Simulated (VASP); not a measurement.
## LiHg in VASP: the effect of functional

Crystal: LiHg.

```
Hg Li
1.0
     3.28700    0.00000    0.00000
     0.00000    3.28700    0.00000
     0.00000    0.00000    3.28700
Hg Li
1 1
Cartesian
  1.6435 1.6435 1.6435
  0.0000 0.0000 0.0000
```

Alike in all runs:

```yaml
Program: VASP 6.6.1
Task: relaxation of cell and atoms
Cutoff: 600 eV
k_mesh: 8 × 8 × 8
Occupations: fermi-dirac, width 0.05 eV
Spin: no spin polarisation
```

Each run relaxes the cell or the atoms first.

```tsv
functional	potentials or basis	relaxed volume (Å³/atom)
LDA	VASP PAW LDA potentials, release 64 (Hg, Li_sv)	16.46
PBEsol	VASP PAW PBE potentials, release 64 (Hg, Li_sv)	17.40
RPBE	VASP PAW PBE potentials, release 64 (Hg, Li_sv)	?
revPBE	VASP PAW PBE potentials, release 64 (Hg, Li_sv)	19.76
BLYP	VASP PAW PBE potentials, release 64 (Hg, Li_sv)	20.61
AM05	VASP PAW PBE potentials, release 64 (Hg, Li_sv)	17.76
PW91	VASP PAW PBE potentials, release 64 (Hg, Li_sv)	18.89
optB88-vdW	VASP PAW PBE potentials, release 64 (Hg, Li_sv)	18.59
vdW-DF-cx	VASP PAW PBE potentials, release 64 (Hg, Li_sv)	17.89
rev-vdW-DF2	VASP PAW PBE potentials, release 64 (Hg, Li_sv)	18.27
```

Question: What does the run with functional RPBE give?

Answer: Relaxed volume 20.01 Å³/atom.

Caveats: the cutoff is under 1.25 times the usual one of these potentials, so pressure, stress and relaxed cells hold a basis-set (Pulay) error; the PAW data sets were made with another functional, which shifts forces and pressure a little (some runs); the volume moved by over 15 % at a fixed basis, so the end points are rough (some runs); the relaxation stopped at its first step, so nothing moved (some runs).

Runs at the PBE level aren't shown here.

Run times: 9 timed runs behind this (inputs of 2 atoms) took 31 s to 3.1 min of wall time each (median 88 s), on one MPI rank of Intel Xeon Platinum 8375C (Ice Lake). For example: AM05 cell relaxation, 31 s; PBEsol cell relaxation, 74 s; LDA cell relaxation, 84 s; BLYP cell relaxation, 1.9 min; optB88-vdW cell relaxation, 2.7 min; rev-vdW-DF2 cell relaxation, 3.1 min. Launch command: `mpirun -np 1 vasp_std > vasp.out`. Each time covers all that its run computed. The hosts were shared with other jobs.
